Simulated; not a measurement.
CaMgC2O6: reading a single point

```
Ca Mg C O
1.0
     2.40543    4.16632    0.00000
    -2.40543    4.16632    0.00000
    -2.40543    1.38877    5.33873
Ca Mg C O
1 1 2 6
Cartesian
  0.0000 0.0000 0.0000
  0.0000 2.7775 2.6694
  -2.4054 4.1663 3.8903
  0.0000 5.5551 1.4484
  -1.1274 4.0234 3.9064
  -2.9207 5.3446 3.9064
  -0.7628 7.2973 3.9064
  -1.2780 5.6980 1.4324
  0.5152 4.3769 1.4324
  -1.6427 2.4241 1.4324
```

Level: PBE, no spin polarisation; 420 eV; 6×6×6 Γ-centred mesh; methfessel-paxton occupations (width 0.1207 eV); the program, fixed geometry.

Electronic structure: The gap is 5.15 eV, indirect (the least direct gap found is 5.56 eV). A semilocal functional usually gives too small a gap.
Stress: The pressure is 4.2 GPa (compression positive), so with the atoms held at these fractions the cell would first expand. The principal stresses 2.3, 5.2, 5.2 GPa differ, so its shape would change too.
Charges: Bader charges in e: Ca +1.64, Mg +1.76, C +2.24, O -1.31. In the mean C gives up most and O takes most.
Forces: The largest is on O8 (and as large on other atoms): 0.38 eV/Å, components (-0.38, 0.01, -0.03). It makes 174° with the line to a nearest neighbour, C4 at 1.29 Å, pointing away from it.
Relaxing would lower it.

Cost: the run behind this (10 atoms in its input) took 88 s (wall time) on one thread (processor not recorded). The program was a development build.
